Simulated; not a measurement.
Equation of state of BeCo under PBEsol

The structure is cubic, space group Pm-3m (No. 221). Conventional cell: a = 2.606 Å, b = 2.606 Å, c = 2.606 Å, α = 90.00°, β = 90.00°, γ = 90.00°. Co (site symmetry m-3m) is surrounded by 8 Be at 2.26 Å. Around Be (site symmetry m-3m) lie 8 Co at 2.26 Å.

The cell was scaled at fixed shape and fractions and run with an electronic-structure code, all-electron LAPW, scalar-relativistic; PBEsol, k mesh 10 × 10 × 10 on the cell of 2 atoms, fermi-dirac occupations of 0.05 eV, collinear spin, ferromagnetic start, no spin-orbit coupling. Energies are those that the program minimises, any entropy of the smearing included. For a metal such a mesh isn't converged to the digits shown. The magnetic state is the one that the start led to, which needn't be the lowest.

```csv
V (Å³/atom),energy over the lowest row (meV/atom)
8.3180,1.09
8.4950,0.00
8.6720,3.66
8.8490,11.59
9.0260,?
9.2029,38.56
9.3799,56.85
```

Problem. Fit the third-order Birch-Murnaghan form, give V0, B0 and B′, and predict the energy left open.

Solution. With y = (V0/V)^(2/3), E = E0 + (9 V0 B0/16) [(y - 1)³ B′ + (y - 1)² (6 - 4y)]. Least squares through the rows shown give V0 = 8.4447 Å³/atom, E0 = -0.20 meV, B0 = 211.7 GPa (1 eV/Å³ = 160.218 GPa) and B′ = 4.18, with a largest miss of 0.01 meV. At V = 9.0260 the form with these constants gives 23.36 meV; the run gave 23.36 meV an atom.

Run time: the PBEsol equation of state behind this (2 atoms in its input) took 75 s (wall time) on 2 threads of Arm Neoverse V2. The host was shared with other jobs. The program was a development build.
